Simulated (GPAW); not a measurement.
# ZnO (zincite) (P6_3mc) in GPAW: settings compared

One crystal, ZnO (zincite), is run at these levels: LDA, PBE, r2SCAN, TPSSh, r2SCAN0; tasks: eps q, second-harmonic response, dielectric tensor, one-shot levels on a semilocal density, hybrid scf.

Program: GPAW 26.7.0. These are calculated values, not measurements. Logs are shortened: lines on timing, memory, paths and dates and some standing lists are left out, and cuts for length are marked. The log counts tension as positive stress, the text compression.

**What was measured.**

From “Electronic structure of alkaline earth and post-transition metal oxides”, 2009, arxiv:0908.1581, for a bulk crystal of ZnO: band gap 3.37 eV.

The runs below are set against these values where they give the same quantity.

### Step 1. The structure

It takes space group P6_3mc (No. 186, hexagonal). Conventional cell: a = 3.249 Å, b = 3.249 Å, c = 5.206 Å, α = 90.00°, β = 90.00°, γ = 120.00°. Zn (site symmetry 3m) has 4 O at 1.97 to 1.98 Å as nearest neighbours. O (site symmetry 3m) is surrounded by 4 Zn at 1.97 to 1.98 Å.

### Step 2. Eps q, LDA (cell strained at random at fixed volume)

The input, run.py:

```python
import numpy as np
from ase.dft.bandgap import bandgap
from ase.io import read, write
from gpaw import GPAW, PW
from gpaw.response.df import DielectricFunction

atoms = read('POSCAR')

calc = GPAW(mode=PW(600),
            xc='LDA',
            kpts={'size': (7, 7, 4), 'gamma': True},
            occupations={'name': 'fermi-dirac', 'width': 0.001},
            nbands=31,
            convergence={'density': 1e-06},
            maxiter=150,
            txt='gpaw.txt')
atoms.calc = calc
energy = atoms.get_potential_energy()
calc.write('gs.gpw')
write('result.traj', atoms)
print(f'Energy: {energy:.6f} eV')
print('Fermi level:', round(calc.get_fermi_level(), 4), 'eV')
print(f'Gap: {bandgap(calc)[0]:.4f} eV, direct: {bandgap(calc, direct=True)[0]:.4f} eV')

dense = calc.fixed_density(kpts={'size': (8, 8, 4), 'gamma': True},
                           nbands=64, convergence={'bands': 58},
                           update_fermi_level=True, txt='dense.txt')
dense.write('dense.gpw', mode='all')

df = DielectricFunction('dense.gpw', frequencies=np.array([0.0]), hilbert=False, eta=0.001,
                        ecut=80, nbands=58, txt='df.txt')
for q_c in [[0.125, 0.0, 0.0], [0.25, 0.0, 0.0], [0.375, 0.0, 0.0], [0.5, 0.0, 0.0], [0.75, 0.0, 0.0], [0.875, 0.0, 0.0], [0.125, 0.125, 0.0], [0.25, 0.25, 0.0], [0.375, 0.375, 0.0], [0.5, 0.5, 0.0], [0.75, 0.75, 0.0], [0.875, 0.875, 0.0]]:
    e0, e = df.get_dielectric_function(xc='RPA', q_c=q_c, filename=None)
    q = np.linalg.norm(2 * np.pi * np.array(q_c) @ atoms.cell.reciprocal())
    print(q_c, f'|q| = {q:.4f} 1/A: eps {e0[0].real:.4f} without, {e[0].real:.4f} with local fields')
```

The input, POSCAR:

```
ZnO
1.0
    3.3016130000      0.0036150000      0.0016490000
   -1.6476760000      2.7990000000     -0.0156190000
    0.0026420000     -0.0273680000      5.1474930000
Zn O
2 2
Direct
    0.6666666667      0.3333333333      0.0000000000
    0.3333333333      0.6666666667      0.5000000000
    0.3333333333      0.6666666667      0.8790100000
    0.6666666667      0.3333333333      0.3790100000
```

Potentials or basis: the program's PAW data sets (release 1.2.1) made for this functional, pw.

The run is started by

```console
OMP_NUM_THREADS=1 python run.py
```

gpaw.txt:

```text
__  _  _
 | _ |_)|_||  |
 |__||  | ||/\| - 26.7.0

Input parameters:
  mode=PW(ecut=600.0),
  convergence={'density': 1e-06},
  kpts=MonkhorstPack(size=(7, 7, 4), gamma=True),
  maxiter=150,
  nbands=31,
  occupations=Occupations(name='fermi-dirac', width=0.001),
  xc=XC(name='LDA')

Diagonalizing LCAO Hamiltonian
Converting LCAO to pw mode

        O

        Zn
           O

           Zn

Atoms  # Å, Bohr magnetons
|   | symbol |        x |        y |         z |    initial magnetic moments |
|---|--------|----------|----------|-----------|-----------------------------|
| 0 |     Zn | 1.651850 | 0.935410 | -0.004107 | ( 0.0000,  0.0000,  0.0000) |
| 1 |     Zn | 0.003408 | 1.853521 |  2.563883 | ( 0.0000,  0.0000,  0.0000) |
| 2 |      O | 0.004409 | 1.843148 |  4.514835 | ( 0.0000,  0.0000,  0.0000) |
| 3 |      O | 1.652851 | 0.925037 |  1.946844 | ( 0.0000,  0.0000,  0.0000) |

Unit cell  # Å
| periodic |         x |         y |         z |  lengths |     angles |
|----------|-----------|-----------|-----------|----------|------------|
|      yes |  3.301613 |  0.003615 |  0.001649 | 3.301615 |  90.552960 |
|      yes | -1.647676 |  2.799000 | -0.015619 | 3.247996 |  89.942310 |
|      yes |  0.002642 | -0.027368 |  5.147493 | 5.147566 | 120.420905 |

Number of symmetries: 1
Symmetry operations  # r_c * U_cc + t_c -> r_c
|   | kind |            matrix            |
|---|------|------------------------------|
| 0 |  E   |  1, 0, 0,  0, 1, 0,  0, 0, 1 |

BZ-sampling:
  Number of BZ points: 196
  Number of IBZ points: 99

  Monkhorst-Pack size: [7, 7, 4]
  Monkhorst-Pack shift: [0.0, 0.0, 0.125]

K-points  # in reciprocal-cell coordinates
|     |                                coordinates |     weight |
|-----|--------------------------------------------|------------|
|   0 | (  0.00000000,   0.00000000,   0.00000000) | 0.00510204 |
|   1 | (  0.00000000,   0.00000000,   0.25000000) | 0.01020408 |
|   2 | (  0.00000000,   0.00000000,   0.50000000) | 0.00510204 |
|   3 | (  0.00000000,   0.14285714,  -0.25000000) | 0.01020408 |
|   4 | (  0.00000000,   0.14285714,   0.00000000) | 0.01020408 |
|   5 | (  0.00000000,   0.14285714,   0.25000000) | 0.01020408 |
|   6 | (  0.00000000,   0.14285714,   0.50000000) | 0.01020408 |
|   7 | (  0.00000000,   0.28571429,  -0.25000000) | 0.01020408 |
|   8 | (  0.00000000,   0.28571429,   0.00000000) | 0.01020408 |
|   9 | (  0.00000000,   0.28571429,   0.25000000) | 0.01020408 |
| ... |                                            |            |
|  98 | (  0.42857143,   0.42857143,   0.50000000) | 0.01020408 |

Plane wave coefficients: 1616
Cutoff: 600.0 eV

Spin-components: 1 (collinear spins)
Bands:           31
Projectors:      22
Spin-degeneracy: 2
Datatype:        complex128

Density:
  Valence electrons: 36.0
  Components: 1
  Grid points: [20 20 30]
  Charge: 0.0  # |e|

Potential:
  Grid points: [20 20 30]

species:
  Zn:
    name:    Zinc
    Z:       30.0
    valence: 12
    core:    18
    charge:  0.0  # [|e|]
    compensation charges:
      type: gauss
      rc: 0.37  # [Å]
      lmax: 2
    cutoffs:
      filter: 2.14  # [Å]
      core: 2.28  # [Å]
    projectors
    | kind |    occ | energy [eV] | rcut [Å] |
    |------|--------|-------------|----------|
    |   4s |  2.000 |      -6.218 |    1.286 |
    |   4p |  0.000 |      -1.230 |    1.270 |
    |   3d | 10.000 |     -10.426 |    1.180 |
    |    s |        |      20.994 |    1.286 |
    |    p |        |      25.981 |    1.270 |
    |    d |        |      16.786 |    1.180 |

    Using partial waves for Zn as LCAO basis

  O:
    name:    Oxygen
    Z:       8.0
    valence: 6
    core:    2
    charge:  0.0  # [|e|]
    compensation charges:
      type: gauss
      rc: 0.21  # [Å]
      lmax: 2
    cutoffs:
      filter: 1.17  # [Å]
      core: 0.83  # [Å]
    projectors
    | kind |    occ | energy [eV] | rcut [Å] |
    |------|--------|-------------|----------|
    |   2s |  2.000 |     -23.752 |    0.688 |
    |   2p |  4.000 |      -9.195 |    0.598 |
    |    s |        |       3.459 |    0.688 |
    |    p |        |      18.016 |    0.598 |
    |    d |        |       0.000 |    0.619 |

    Using partial waves for O as LCAO basis

Reference energy: -101631.619544  # eV

eigensolver:
  PPCG
  Converge bands: occupied
  niter=2

density mixing:
  MSR1-Mixer
  Pratt-step length: 0.05
  Maximum mixing coefficient: 0.75
  Old densities: 10
  SVD Regularization: 0.005
  Good broyden scale: 1.0
  Trust region scale: 1.0
  Backstep threshold: 4.0
  History deletion threshold: 6.0
  Fourier metric: weight=20.0, sigma=0.015

occupation numbers:
  Fermi-Dirac:
    width: 0.0010  # eV

poisson solver:
  ecut: 4800.0  # eV

xc functional:
  name: None

convergence criteria:
- Maximum integral of absolute [dens]ity change: 1e-06 electrons / valence electron
- Maximum [total energy] change in last 3 cyles: 0.0005 eV / valence electron
- Maximum integral of absolute [eigenst]ate change: 4e-08 eV^2 / valence electron
maximum number of iterations: 150

SCF iterations
|iter     | |      energy | eigst |  dens |
|---------|-|-------------|-------|-------|
|iter:   1| |  -24.555002 | +0.16 |       |
|iter:   2| |  -23.728382 | -1.61 | -1.00 |
|iter:   3| |  -21.716188 | -0.72 | -1.06 |
|iter:   4| |  -21.691236 | -3.29 | -1.63 |
|iter:   5| |  -21.682803 | -3.12 | -1.89 |
|iter:   6| |  -21.682755c| -4.68 | -3.01 |
|iter:   7| |  -21.682774c| -5.76 | -3.41 |
|iter:   8| |  -21.682777c| -6.61 | -3.76 |
|iter:   9| |  -21.682777c| -7.91c| -4.93 |
|iter:  10| |  -21.682777c| -9.38c| -5.18 |
|iter:  11| |  -21.682777c| -7.97c| -5.59 |
|iter:  12| |  -21.682777c| -9.81c| -6.63c|

Converged in 12 steps
Energy contributions relative to reference atoms: (reference = -101631.619544)

Energy contributions:
  Kinetic:          33.799407
  Coulomb:         -29.524564
  Zero:              0.156509
  External:          0.000000
  Xc:              -26.114129
  Entropy:          -0.000000
  Spinorbit:         0.000000
  ----------------------------
  Free energy:     -21.682777
  Extrapolated:    -21.682777

dipole moment: (-0.003960, 0.041719, -8.111013)  # |e|*Ang

Fermi level: 3.515
Eigenvalues  # (at kpt = [0.000, 0.000, 0.000])
| band index |      eig [eV] | occ [0-2] |
|------------|---------------|-----------|
|          0 |       -14.335 |     2.000 |
|        ... |               |           |
|         10 |        -0.873 |     2.000 |
|         11 |        -0.871 |     2.000 |
|         12 |        -0.612 |     2.000 |
|         13 |         2.566 |     2.000 |
|         14 |         2.618 |     2.000 |
|         15 |         3.414 |     2.000 |
[... 8 lines left out ...]
|         24 |        17.409 |     0.000 |
|         25 |        17.740 |     0.000 |
|        ... |               |           |
|         30 |        22.974 |     0.000 |

Gap: 0.712 eV
Transition (v -> c):
  (s=0, k=0, n=17, [0.00, 0.00, 0.00]) -> (s=0, k=0, n=18, [0.00, 0.00, 0.00])
No difference between direct/indirect transitions
# Writing to gs.gpw (mode='')
```

df.txt:

```text
FrequencyGridDescriptor(from 0.000 to 0.000 eV, 1 points)
FrequencyGridDescriptor(from 0.000 to 0.000 eV, 1 points)

Calculating chi0 body with:
    Ground state adapter containing:
    Number of spins: 1
    Number of kpoints: 256
    Number of irreducible kpoints: 132
    Number of completely occupied states: 18
    Number of partially occupied states: 18

    Linear response parametrization:
    q_c: [0.125, 0.0, 0.0]
    Number of frequency points: 1
    Planewave cutoff: 80.0
    Number of bands: 58
    Number of planewaves: 83
    Broadening (eta): 0.001

Integrating chi0 body.
[... 18 lines left out ...]
    Linear response parametrization:
    q_c: [0.25, 0.0, 0.0]
    Number of frequency points: 1
    Planewave cutoff: 80.0
    Number of bands: 58
    Number of planewaves: 82
    Broadening (eta): 0.001

Integrating chi0 body.

Symmetries of q_c:
    Direct symmetries (Uq -> q): 1
    Indirect symmetries (TUq -> q): 0
In total 1 allowed symmetries.

Integral kind: response function

Finished calculating chi0

[... 9 further blocks of this kind ...]
Calculating chi0 body with:
    Ground state adapter containing:
    Number of spins: 1
    Number of kpoints: 256
    Number of irreducible kpoints: 132
    Number of completely occupied states: 18
    Number of partially occupied states: 18

    Linear response parametrization:
    q_c: [0.875, 0.875, 0.0]
    Number of frequency points: 1
    Planewave cutoff: 80.0
    Number of bands: 58
    Number of planewaves: 81
    Broadening (eta): 0.001

Integrating chi0 body.

Symmetries of q_c:
    Direct symmetries (Uq -> q): 1
    Indirect symmetries (TUq -> q): 0
In total 1 allowed symmetries.

Integral kind: response function

Finished calculating chi0
```

It took 7.7 min on 1 thread of Intel Xeon 6975P-C (Granite Rapids), shared host; peak memory 0.67 GiB.

Results:

```
Free energy            : -21.6828 eV
Band gap on the k mesh : 0.71 eV, direct
```

A k mesh can miss the band edges.

### Step 3. Second-harmonic response, LDA (cell strained at random at fixed volume)

The input, run.py:

```python
import numpy as np
from ase.dft.bandgap import bandgap
from ase.io import read, write
from gpaw import GPAW, PW
from gpaw.nlopt.matrixel import make_nlodata
from gpaw.nlopt.shg import get_shg
from gpaw.nlopt.shift import get_shift

atoms = read('POSCAR')

calc = GPAW(mode=PW(600),
            xc='LDA',
            kpts={'size': (7, 7, 4), 'gamma': True},
            occupations={'name': 'fermi-dirac', 'width': 0.001},
            nbands=31,
            convergence={'density': 1e-06},
            maxiter=150,
            txt='gpaw.txt')
atoms.calc = calc
energy = atoms.get_potential_energy()
calc.write('gs.gpw')
write('result.traj', atoms)
print(f'Energy: {energy:.6f} eV')
print('Fermi level:', round(calc.get_fermi_level(), 4), 'eV')
print(f'Gap: {bandgap(calc)[0]:.4f} eV, direct: {bandgap(calc, direct=True)[0]:.4f} eV')

dense = calc.fixed_density(kpts={'size': (10, 10, 6), 'gamma': True},
                           nbands=44, convergence={'bands': 38},
                           symmetry={'point_group': False}, txt='dense.txt')
dense.write('dense.gpw', mode='all')

nlodata = make_nlodata('dense.gpw', nf=38)
freqs = np.linspace(0, 5, 101)
shg, shift = [freqs], [freqs]
for pol in ['xxx', 'xxy', 'xxz']:
    chi = get_shg(nlodata, freqs=freqs, eta=0.05, pol=pol, gauge='lg', out_name=f'shg_{pol}.npy')[1] * 1e12  # pm/V
    sigma = get_shift(nlodata, freqs=freqs, eta=0.05, pol=pol, out_name=f'shift_{pol}.npy')[1] * 1e6  # uA/V^2
    shg += [chi.real, chi.imag]
    shift += [sigma.real]
    print(f'chi(2) {pol} at zero frequency: {chi[0].real:.3f} pm/V')
np.savetxt('shg.dat', np.array(shg).T, fmt='%.3f')
np.savetxt('shift.dat', np.array(shift).T, fmt='%.3f')
```

POSCAR is that of step 2.

Potentials or basis: the program's PAW data sets (release 1.2.1) made for this functional, pw.

The run is started by

```console
OMP_NUM_THREADS=1 python run.py
```

gpaw.txt:

```text
__  _  _
 | _ |_)|_||  |
 |__||  | ||/\| - 26.7.0

Input parameters:
  mode=PW(ecut=600.0),
  convergence={'density': 1e-06},
  kpts=MonkhorstPack(size=(7, 7, 4), gamma=True),
  maxiter=150,
  nbands=31,
  occupations=Occupations(name='fermi-dirac', width=0.001),
  xc=XC(name='LDA')

Diagonalizing LCAO Hamiltonian
Converting LCAO to pw mode

        O

        Zn
           O

           Zn

Atoms  # Å, Bohr magnetons
|   | symbol |        x |        y |         z |    initial magnetic moments |
|---|--------|----------|----------|-----------|-----------------------------|
| 0 |     Zn | 1.651850 | 0.935410 | -0.004107 | ( 0.0000,  0.0000,  0.0000) |
| 1 |     Zn | 0.003408 | 1.853521 |  2.563883 | ( 0.0000,  0.0000,  0.0000) |
| 2 |      O | 0.004409 | 1.843148 |  4.514835 | ( 0.0000,  0.0000,  0.0000) |
| 3 |      O | 1.652851 | 0.925037 |  1.946844 | ( 0.0000,  0.0000,  0.0000) |

Unit cell  # Å
| periodic |         x |         y |         z |  lengths |     angles |
|----------|-----------|-----------|-----------|----------|------------|
|      yes |  3.301613 |  0.003615 |  0.001649 | 3.301615 |  90.552960 |
|      yes | -1.647676 |  2.799000 | -0.015619 | 3.247996 |  89.942310 |
|      yes |  0.002642 | -0.027368 |  5.147493 | 5.147566 | 120.420905 |

Number of symmetries: 1
Symmetry operations  # r_c * U_cc + t_c -> r_c
|   | kind |            matrix            |
|---|------|------------------------------|
| 0 |  E   |  1, 0, 0,  0, 1, 0,  0, 0, 1 |

BZ-sampling:
  Number of BZ points: 196
  Number of IBZ points: 99

  Monkhorst-Pack size: [7, 7, 4]
  Monkhorst-Pack shift: [0.0, 0.0, 0.125]

K-points  # in reciprocal-cell coordinates
|     |                                coordinates |     weight |
|-----|--------------------------------------------|------------|
|   0 | (  0.00000000,   0.00000000,   0.00000000) | 0.00510204 |
|   1 | (  0.00000000,   0.00000000,   0.25000000) | 0.01020408 |
|   2 | (  0.00000000,   0.00000000,   0.50000000) | 0.00510204 |
|   3 | (  0.00000000,   0.14285714,  -0.25000000) | 0.01020408 |
|   4 | (  0.00000000,   0.14285714,   0.00000000) | 0.01020408 |
|   5 | (  0.00000000,   0.14285714,   0.25000000) | 0.01020408 |
|   6 | (  0.00000000,   0.14285714,   0.50000000) | 0.01020408 |
|   7 | (  0.00000000,   0.28571429,  -0.25000000) | 0.01020408 |
|   8 | (  0.00000000,   0.28571429,   0.00000000) | 0.01020408 |
|   9 | (  0.00000000,   0.28571429,   0.25000000) | 0.01020408 |
| ... |                                            |            |
|  98 | (  0.42857143,   0.42857143,   0.50000000) | 0.01020408 |

Plane wave coefficients: 1616
Cutoff: 600.0 eV

Spin-components: 1 (collinear spins)
Bands:           31
Projectors:      22
Spin-degeneracy: 2
Datatype:        complex128

Density:
  Valence electrons: 36.0
  Components: 1
  Grid points: [20 20 30]
  Charge: 0.0  # |e|

Potential:
  Grid points: [20 20 30]

species:
  Zn:
    name:    Zinc
    Z:       30.0
    valence: 12
    core:    18
    charge:  0.0  # [|e|]
    compensation charges:
      type: gauss
      rc: 0.37  # [Å]
      lmax: 2
    cutoffs:
      filter: 2.14  # [Å]
      core: 2.28  # [Å]
    projectors
    | kind |    occ | energy [eV] | rcut [Å] |
    |------|--------|-------------|----------|
    |   4s |  2.000 |      -6.218 |    1.286 |
    |   4p |  0.000 |      -1.230 |    1.270 |
    |   3d | 10.000 |     -10.426 |    1.180 |
    |    s |        |      20.994 |    1.286 |
    |    p |        |      25.981 |    1.270 |
    |    d |        |      16.786 |    1.180 |

    Using partial waves for Zn as LCAO basis

  O:
    name:    Oxygen
    Z:       8.0
    valence: 6
    core:    2
    charge:  0.0  # [|e|]
    compensation charges:
      type: gauss
      rc: 0.21  # [Å]
      lmax: 2
    cutoffs:
      filter: 1.17  # [Å]
      core: 0.83  # [Å]
    projectors
    | kind |    occ | energy [eV] | rcut [Å] |
    |------|--------|-------------|----------|
    |   2s |  2.000 |     -23.752 |    0.688 |
    |   2p |  4.000 |      -9.195 |    0.598 |
    |    s |        |       3.459 |    0.688 |
    |    p |        |      18.016 |    0.598 |
    |    d |        |       0.000 |    0.619 |

    Using partial waves for O as LCAO basis

Reference energy: -101631.619544  # eV

eigensolver:
  PPCG
  Converge bands: occupied
  niter=2

density mixing:
  MSR1-Mixer
  Pratt-step length: 0.05
  Maximum mixing coefficient: 0.75
  Old densities: 10
  SVD Regularization: 0.005
  Good broyden scale: 1.0
  Trust region scale: 1.0
  Backstep threshold: 4.0
  History deletion threshold: 6.0
  Fourier metric: weight=20.0, sigma=0.015

occupation numbers:
  Fermi-Dirac:
    width: 0.0010  # eV

poisson solver:
  ecut: 4800.0  # eV

xc functional:
  name: None

convergence criteria:
- Maximum integral of absolute [dens]ity change: 1e-06 electrons / valence electron
- Maximum [total energy] change in last 3 cyles: 0.0005 eV / valence electron
- Maximum integral of absolute [eigenst]ate change: 4e-08 eV^2 / valence electron
maximum number of iterations: 150

SCF iterations
|iter     | |      energy | eigst |  dens |
|---------|-|-------------|-------|-------|
|iter:   1| |  -24.555002 | +0.16 |       |
|iter:   2| |  -23.728382 | -1.61 | -1.00 |
|iter:   3| |  -21.716188 | -0.72 | -1.06 |
|iter:   4| |  -21.691236 | -3.29 | -1.63 |
|iter:   5| |  -21.682803 | -3.12 | -1.89 |
|iter:   6| |  -21.682755c| -4.68 | -3.01 |
|iter:   7| |  -21.682774c| -5.76 | -3.41 |
|iter:   8| |  -21.682777c| -6.61 | -3.76 |
|iter:   9| |  -21.682777c| -7.91c| -4.93 |
|iter:  10| |  -21.682777c| -9.38c| -5.18 |
|iter:  11| |  -21.682777c| -7.97c| -5.59 |
|iter:  12| |  -21.682777c| -9.81c| -6.63c|

Converged in 12 steps
Energy contributions relative to reference atoms: (reference = -101631.619544)

Energy contributions:
  Kinetic:          33.799407
  Coulomb:         -29.524564
  Zero:              0.156509
  External:          0.000000
  Xc:              -26.114129
  Entropy:          -0.000000
  Spinorbit:         0.000000
  ----------------------------
  Free energy:     -21.682777
  Extrapolated:    -21.682777

dipole moment: (-0.003960, 0.041719, -8.111013)  # |e|*Ang

Fermi level: 3.515
Eigenvalues  # (at kpt = [0.000, 0.000, 0.000])
| band index |      eig [eV] | occ [0-2] |
|------------|---------------|-----------|
|          0 |       -14.335 |     2.000 |
|        ... |               |           |
|         10 |        -0.873 |     2.000 |
|         11 |        -0.871 |     2.000 |
|         12 |        -0.612 |     2.000 |
|         13 |         2.566 |     2.000 |
|         14 |         2.618 |     2.000 |
|         15 |         3.414 |     2.000 |
[... 8 lines left out ...]
|         24 |        17.409 |     0.000 |
|         25 |        17.740 |     0.000 |
|        ... |               |           |
|         30 |        22.974 |     0.000 |

Gap: 0.712 eV
Transition (v -> c):
  (s=0, k=0, n=17, [0.00, 0.00, 0.00]) -> (s=0, k=0, n=18, [0.00, 0.00, 0.00])
No difference between direct/indirect transitions
# Writing to gs.gpw (mode='')
```

It took 11 min on 1 thread of Intel Xeon 6975P-C (Granite Rapids), shared host; peak memory 0.83 GiB.

The run converged, but some of its settings lie outside the range that counts as converged, so its numbers aren't taken as properties of the crystal.

What came out:

```
Free energy            : -21.6828 eV
Band gap on the k mesh : 0.71 eV, direct
```

Caveat: independent particles: no local fields, no excitons, no shift of the gap; the long-wavelength limit can be off by several per cent where d states take part.

(Part 1 of 3 ends here.)
